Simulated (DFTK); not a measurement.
Write the native input for DFTK 0.8.2 that does the following.

| Property | Result |
| --- | --- |
| Task | single point |
| Functional | PBE |
| Potentials or basis | dojo.nc.sr.pbe.v0_4_1.standard.upf (PBE) |
| Cutoff | 1306 eV |
| k mesh | 6 × 6 × 6 |
| Occupations | fermi-dirac, width 0.05 eV |
| Spin | collinear spin, ferrimagnetic start |
| Starting moments | [4.0, -2.0, 4.0, 0.0] μB |
| Valence electrons | Mn 15, Si 4 |
| SCF tolerance on the density | 1e-06 |

Crystal: Mn3Si.

```
Mn Si
1.0
     0.00000    2.86100    2.86100
     2.86100    0.00000    2.86100
     2.86100    2.86100    0.00000
Mn Si
3 1
Direct
  0.75000 0.75000 0.75000
  0.25000 0.25000 0.25000
  0.50000 0.50000 0.50000
  0.00000 0.00000 0.00000
```

The input as run:

run.jl

```julia
using DFTK
using PseudoPotentialData
using Unitful, UnitfulAtomic
using LinearAlgebra, Printf
include("save.jl")
disable_threading()

# lattice vectors are the columns
lattice = austrip(1u"Å") * [           0.0          2.861          2.861;
                    2.861            0.0          2.861;
                    2.861          2.861            0.0]
symbols   = [:Mn, :Mn, :Mn, :Si]
positions = [[0.75, 0.75, 0.75],
             [0.25, 0.25, 0.25],
             [0.5, 0.5, 0.5],
             [0.0, 0.0, 0.0]]
pseudopotentials = PseudoFamily("dojo.nc.sr.pbe.v0_4_1.standard.upf")
elements = Dict(s => ElementPsp(s, pseudopotentials) for s in unique(symbols))
atoms    = [elements[s] for s in symbols]
magnetic_moments = [4.0, -2.0, 4.0, 0.0]

build_model(lattice, positions; symmetries=true) =
    model_DFT(lattice, atoms, positions;
              functionals=PBE(),
              magnetic_moments,
              spin_polarization=:collinear,
              temperature=austrip(0.05u"eV"),
              smearing=Smearing.FermiDirac(),
              symmetries)
Ecut  = 48.0  # hartree
kgrid = [6, 6, 6]
tol   = 1e-6
to_GPa = ustrip(uconvert(u"GPa", 1u"hartree/bohr^3"))

model = build_model(lattice, positions)
basis = PlaneWaveBasis(model; Ecut, kgrid)
display(basis)
scfres = self_consistent_field(basis;
                               tol,
                               ρ=guess_density(basis, magnetic_moments),
                               nbandsalg=AdaptiveBands(model; n_bands_converge=36))
display(scfres.energies)
@printf "Fermi level: %.6f eV\n" ustrip(auconvert(u"eV", something(scfres.εF, NaN)))
forces = compute_forces_cart(scfres)
println("Forces (eV/Å)")
for (s, f) in zip(symbols, forces)
    @printf "%-3s %12.6f %12.6f %12.6f\n" s ustrip.(auconvert.(u"eV/Å", f))...
end
stress = compute_stresses_cart(scfres)
println("Stress (GPa)")
display(round.(stress * to_GPa; digits=4))
@printf "Total moment: %.4f μB\n" sum(spin_density(scfres.ρ)) * scfres.basis.dvol
println("Levels at the first k-point (eV): ", round.(ustrip.(auconvert.(u"eV", scfres.eigenvalues[1][1:scfres.n_bands_converge])); digits=4))
save_scf!(scfres; forces, stress)
```

Potentials or basis: dojo.nc.sr.pbe.v0_4_1.standard.upf (PBE).

Launch:

```sh
$ julia --threads=1 run.jl  # save.jl only writes the numbers to a file and isn't shown; printed stress counts tension as positive; times include loading and compiling
```

It gave:

- Pressure: -7.2 GPa
- Band gap on the k mesh: none (metal or under the smearing width)
- Net moment: 1.01 μB per cell
- Absolute moment: 4.82 μB per cell
- Site moments: Mn -0.95, +2.84; Si +0.06 μB

Run time: 7.4 min on 1 thread of AMD EPYC 9R45 96-Core Processor (Zen 5), with other jobs on the host, peak memory 3 GiB.
